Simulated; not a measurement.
## Strain and the gap of BP (P6_3mc)

A 4-atom cell of BP (P6_3mc) from a materials database, relaxed with r2SCAN. It is hexagonal, P6_3mc (No. 186); conventional cell a = 3.191 Å, c = 5.295 Å, 11.67 Å³ an atom. Around B lie 4 P at 1.96–1.98 Å; around P lie 4 B at 1.96–1.98 Å.

The axes x, y and z are those of this cell:
```
CELL_PARAMETERS angstrom
3.19082 0.00000 0.00000
-1.59541 2.76333 0.00000
0.00000 0.00000 5.29537
ATOMIC_POSITIONS crystal
B 0.66667 0.33333 0.50043
B 0.33333 0.66667 0.00043
P 0.66667 0.33333 0.87457
P 0.33333 0.66667 0.37457
```

Unstrained: PBE gives an indirect gap of 1.038 eV, from Γ to K; the least direct gap is 2.745 eV at Γ. The r2SCAN gap is indirect, 1.192 eV (Γ to K), below the direct gap of 2.902 eV at Γ. HSE06 gives an indirect gap of 1.701 eV, from Γ to K; the least direct gap is 3.625 eV at Γ. Meshes: PBE 12×12×6, r2SCAN 12×12×6, HSE06 6×6×4. Strains are changes of length per length. After each strain the atoms were relaxed again with r2SCAN within the symmetry that the strain leaves, so tilts or polar shifts that break it weren't tested; points keep the names that they have in the unstrained zone. Spin-unpolarised throughout; all numbers are computed.

Changes of the least gap in eV (an overlap counts as a negative gap):

| strain | volume change (%) | space group | PBE | r2SCAN | HSE06 | energy rise, r2SCAN (meV/atom) |
| --- | --- | --- | --- | --- | --- | --- |
| uniaxial +5.25 % along z | +5.3 | P6_3mc | +0.110 | +0.112 | +0.128 | 42.5 |
| isotropic -3.7 % on every length | -10.7 | P6_3mc | -0.545 | -0.545 | -0.574 | 84.5 |
| uniaxial +5.21 % along x | +5.2 | Cmc2_1 | -0.624 | -0.651 | -0.605 | 38.1 |
| uniaxial +5.4 % along y | +5.4 | Cmc2_1 | -0.395 | -0.408 | -0.365 | 41.4 |

Uniaxial +5.25 % along z, other directions held. HSE06: the gap goes from 1.701 to 1.829 eV (+0.128 eV); with r2SCAN the top three valence levels at Γ, grouped 2+1 from the top over 468 meV, become 2+1 over 664 meV. Stress change with r2SCAN, compression positive: xx -0.76, yy -0.76, zz -20.91 GPa.

Isotropic -3.7 % on every length. HSE06: the gap goes from 1.701 to 1.127 eV (-0.574 eV); with r2SCAN the top three valence levels at Γ, grouped 2+1 from the top over 468 meV, become 2+1 over 589 meV. Stress change with r2SCAN, compression positive: xx +23.45, yy +23.45, zz +24.25 GPa. For HSE06, dE_g/d ln V = 5.1 eV over this step.

Uniaxial +5.21 % along x, other directions held. HSE06: the gap goes from 1.701 to 1.096 eV (-0.605 eV); the edges move from Γ → K to Γ → M [(0, 1/2, 0)]; the M points, equivalent before, split by 856 meV, and the conduction bottom lies at those like (0, 1/2, 0); with r2SCAN the top three valence levels at Γ, grouped 2+1 from the top over 468 meV, become 1+1+1 over 481 meV. Stress change with r2SCAN, compression positive: xx -19.01, yy -2.62, zz -0.89 GPa.

Uniaxial +5.4 % along y, other directions held. HSE06: the gap goes from 1.701 to 1.336 eV (-0.365 eV); the edges move from Γ → K to Γ → M [(1/2, 0, 0)]; with r2SCAN the top three valence levels at Γ, grouped 2+1 from the top over 468 meV, become 1+1+1 over 515 meV. Stress change with r2SCAN, compression positive: xx -2.23, yy -19.99, zz -0.91 GPa.

The meshes of the hybrids are coarse, so their gaps aren't converged to the digits shown.

The splittings at Γ are without spin-orbit coupling, which regroups them where it is of like size or larger.

Wall times with 4 atoms in the input: PBE single point (5 runs), 4 to 8.2 s each; r2SCAN single point (5 runs), 7 to 16 s each; HSE06 single point (5 runs), 68 s to 1.8 min each. They ran on 4 threads of Intel Xeon at 2.5 GHz (Skylake/Cascade Lake). Launch command: `dft run input.yaml --threads 4 --pin off --max-ram 4608MiB --backend cpu --events-out ev --progress --plain --runs-dir out`. This isn't a like-for-like benchmark. The hosts were shared with other jobs. The program was a development build.
